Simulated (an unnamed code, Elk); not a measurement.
## FeRh: computed DOS

```cif
data_structure
_symmetry_space_group_name_H-M 'Pm-3m'
_symmetry_Int_Tables_number 221
_cell_length_a 2.9930
_cell_length_b 2.9930
_cell_length_c 2.9930
_cell_angle_alpha 90.000
_cell_angle_beta 90.000
_cell_angle_gamma 90.000
_cell_volume 26.81
loop_
_atom_site_label
_atom_site_type_symbol
_atom_site_symmetry_multiplicity
_atom_site_Wyckoff_symbol
_atom_site_fract_x
_atom_site_fract_y
_atom_site_fract_z
_atom_site_occupancy
Fe1 Fe 1 a 0.00000 0.00000 0.00000 1
Rh1 Rh 1 b 0.50000 0.50000 0.50000 1
```

The runs use the primitive cell with vectors (2.993, 0.000, 0.000), (0.000, 2.993, 0.000), (0.000, 0.000, 2.993) Å, to which the k mesh refers.

The cell is COD entry 1541194, as deposited and not checked against the literature; nothing was relaxed.

Runs of this kind can end on a higher state of the open shell or of the magnetic order, so this needn't be the ground state of the method.

All numbers below come from DFT, PBE, all-electron APW+lo, Dirac cores, scalar-relativistic bands in Elk 11.2.3 with local patches.

Numerical set-up: a Γ-centred 10×10×10 k mesh, Fermi–Dirac smearing of 0.0816 eV, R·Kmax = 8 on the mean sphere radius, lmax = 10, spin-polarised from start moments Fe1 up, ending with a cell moment of 4.22 μB; the unnamed code's LAPW agrees with Elk's plain run of this crystal in finding no gap and within 0.2 μB a magnetic atom in the moment (where the two part, Elk's levels and gaps are left out).

States per eV and cell, averaged over 0.6 eV, from -5.5 to 3.5 eV, with energies (bin centres) from the Fermi level; empty bins are left out. The partial columns, the largest 3 alone, are parts inside the muffin-tin spheres by angular momentum, or the part between the spheres (interstitial), summed over atoms of an element and both spins.

```csv
E (eV),spin-up,spin-down,Fe d,Rh d,interstitial
-5.3,1.60,0.44,0.48,0.64,0.64
-4.8,1.75,0.80,0.74,0.92,0.66
-4.2,2.07,1.20,1.16,1.25,0.69
-3.6,2.30,1.46,1.45,1.34,0.75
-3.0,1.33,1.52,1.08,1.13,0.50
-2.4,1.88,1.66,1.38,1.58,0.46
-1.9,2.78,1.71,1.70,2.04,0.56
-1.3,1.49,0.95,0.75,1.19,0.34
-0.7,1.66,0.25,0.55,1.10,0.17
-0.1,0.41,1.23,0.97,0.42,0.18
0.5,0.19,2.94,1.84,0.95,0.26
1.0,0.24,2.51,1.74,0.71,0.21
1.6,0.30,1.24,0.87,0.41,0.16
2.2,0.29,0.41,0.25,0.19,0.14
2.8,0.26,0.35,0.17,0.16,0.15
3.3,0.24,0.31,0.13,0.14,0.16
```

Question: Which of the resolved shells contributes most within 0.3 eV of the Fermi level?

Answer: Fe d, with 62 % of all states there; Rh d follows with 24 %.

Question: Where is the centre of the filled Fe d states between -15 eV and the top of the filled states?

Answer: -2.84 eV from the Fermi level.

Wall-clock with 2 atoms in the input: unnamed code, 31 s, on one thread (processor not recorded). The unnamed code was a development build.
